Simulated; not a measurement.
Take a crystal in which Zr has been replaced by Hf on all its sites, with the cell rescaled by a rough guess (in some cases also distorted within its space group) and nothing relaxed:

```cif
data_structure
_symmetry_space_group_name_H-M 'P 1'
_symmetry_Int_Tables_number 1
_cell_length_a 3.2758
_cell_length_b 3.2758
_cell_length_c 3.2758
_cell_angle_alpha 115.404
_cell_angle_beta 115.404
_cell_angle_gamma 98.165
_cell_volume 26.29
loop_
_atom_site_label
_atom_site_type_symbol
_atom_site_fract_x
_atom_site_fract_y
_atom_site_fract_z
_atom_site_occupancy
Hf1 Hf 0.00000 0.00000 0.00000 1
H1 H 0.75000 0.25000 0.50000 1
H2 H 0.25000 0.75000 0.50000 1
```

Level of theory: DFT PBE, scalar-relativistic, plane waves, PAW.

Settings: cutoff 420 eV, Γ-centred mesh 16×16×16 on the computed 3-atom cell, Gaussian smearing of 0.10 eV; no spin polarisation.

**Question.** Will this cell want to expand or contract, and how hard?

**Answer.** The pressure is -0.3 GPa (positive in compression), so the cell would hardly change its volume.

**Question.** Is it a metal on this mesh?

**Answer.** Yes, a band crosses the Fermi level.

**Question.** What is its energy against the elements in their standard states?

**Answer.** -0.473 eV/atom at this unrelaxed geometry, with the elements in the same functional.

Spin-orbit coupling is left out, which matters for the bands of heavy elements.

Timing: 3 timed runs behind this (inputs of 2 to 3 atoms) took 4.1 to 16 s of wall time each, on one thread (processor not recorded). For example: PBE single point, 8.4 s. The program was a development build.
